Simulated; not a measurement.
Set up this calculation, as an ASE script.

```yaml
Task: density of states
Functional: r2SCAN
Potentials_or_basis: built-in PAW
Cutoff: 500 eV
Density_cutoff: 2000 eV
k_mesh: 9 × 9 × 9
Occupations: methfessel-paxton, width 0.1 eV
Spin: non-collinear spin, program default start, spin-orbit coupling
Hubbard_terms: Ru d U = 6.2 eV
Driver: chain
Hubbard_projectors: ortho-atomic
Conventional: yes
Double_counting: fll (the default)
```

The structure of SiRu lies in SiRu.cif:

```cif
data_SiRu
_cell_length_a 2.99190121
_cell_length_b 2.99190121
_cell_length_c 2.99190121
_cell_angle_alpha 90.00000000
_cell_angle_beta 90.00000000
_cell_angle_gamma 90.00000000
_space_group_name_H-M_alt 'Pm-3m'
_space_group_name_Hall '-P 4 2 3'
_space_group_IT_number 221
loop_
_space_group_symop_operation_xyz
'x,y,z'
'-x,-y,-z'
'-y,x,z'
'y,-x,-z'
'-x,-y,z'
'x,y,-z'
'y,-x,z'
'-y,x,-z'
'x,-y,-z'
'-x,y,z'
'-y,-x,-z'
'y,x,z'
'-x,y,-z'
'x,-y,z'
'y,x,-z'
'-y,-x,z'
'z,x,y'
'-z,-x,-y'
'z,-y,x'
'-z,y,-x'
'z,-x,-y'
'-z,x,y'
'z,y,-x'
'-z,-y,x'
'-z,x,-y'
'z,-x,y'
'-z,-y,-x'
'z,y,x'
'-z,-x,y'
'z,x,-y'
'-z,y,x'
'z,-y,-x'
'y,z,x'
'-y,-z,-x'
'x,z,-y'
'-x,-z,y'
'-y,z,-x'
'y,-z,x'
'-x,z,y'
'x,-z,-y'
'-y,-z,x'
'y,z,-x'
'-x,-z,-y'
'x,z,y'
'y,-z,-x'
'-y,z,x'
'x,-z,y'
'-x,z,-y'
loop_
_atom_site_label
_atom_site_type_symbol
_atom_site_symmetry_multiplicity
_atom_site_Wyckoff_symbol
_atom_site_fract_x
_atom_site_fract_y
_atom_site_fract_z
_atom_site_occupancy
Ru1 Ru 1 a 0.0000000000 0.0000000000 0.0000000000 1
Si1 Si 1 b 0.5000000000 0.5000000000 0.5000000000 1
```

The cell comes from a database or a generator and needn't be the stable form of this composition.

The cell isn't the ideal one: volume scaled by 1.08.

The input as run:

run.py

```python
import json

import ase.io
import numpy as np

import dft as az

atoms = ase.io.read("SiRu.cif")
atoms.info.pop("occupancy", None)

calculation = (
    az.Crystal.from_ase(atoms)
    .calculation()
    .kpoints(9, 9, 9)
    .functional("r2scan")
    .pseudopotentials(kind="paw_fr")
    .hubbard(projectors="ortho-atomic")
    .hubbard("Ru", "d", u_eff=6.2)
    .spin("noncollinear", soc=True)
    .scf(extra_bands=6)
    .occupations(method="methfessel_paxton", width=0.1)
    .density_of_states(energy_step=0.05, projected=False, nscf_kmesh=(14, 14, 14))
    .forces()
    .stress()
    .band_table(publish=True)
)
outcome = calculation.run(threads=2, events_out="events.jsonl")

report = outcome.report
for line in open("events.jsonl"):
    event = json.loads(line)
    if event["event"] == "scf_iter":
        d = event["data"]
        print(f"SCF {d['iter']:3d}  HF = {d['harris_foulkes_ev']:.6f} eV  dr2 = {d['dr2_ev']:.2e} eV")
    elif event["event"] in ("relax_step", "md_step"):
        d = event["data"]
        print(f"{event['event']} {d['step']:3d}  E = {d['lagrangian_ev']:.6f} eV")
np.set_printoptions(precision=5, suppress=True, linewidth=110)
print("converged:", report["converged"], "after", report["n_iterations"], "iterations")
print(f"free energy {report['free_energy_ev']:.6f} eV, Fermi level {report['fermi_energy_ev']:.4f} eV")
for key in ("band_edges_ev", "magnetization_mub", "site_moments_mub", "site_moments_nc_mub", "forces_ev_ang",
                "stress_gpa"):
    if report.get(key) is not None:
        print(key, np.array(report[key]), sep="\n")
```

Potentials or basis: built-in PAW.

Run with:

```bash
$ python run.py
```

It gave:

* Pressure: -22.5 GPa
* Band gap on the k mesh: none (metal or under the smearing width)
* Net moment: 0.00 μB per cell
* Absolute moment: 0.00 μB per cell
* Density of states at the Fermi level: 0.24 states/eV per cell

Caveat: the PAW data sets were made with another functional, which shifts forces and pressure a little; the U is typed as a test and isn't derived for this compound.

It took 17 s on 2 threads of Arm Neoverse V1, with other jobs on the host, peak memory 0.64 GiB.
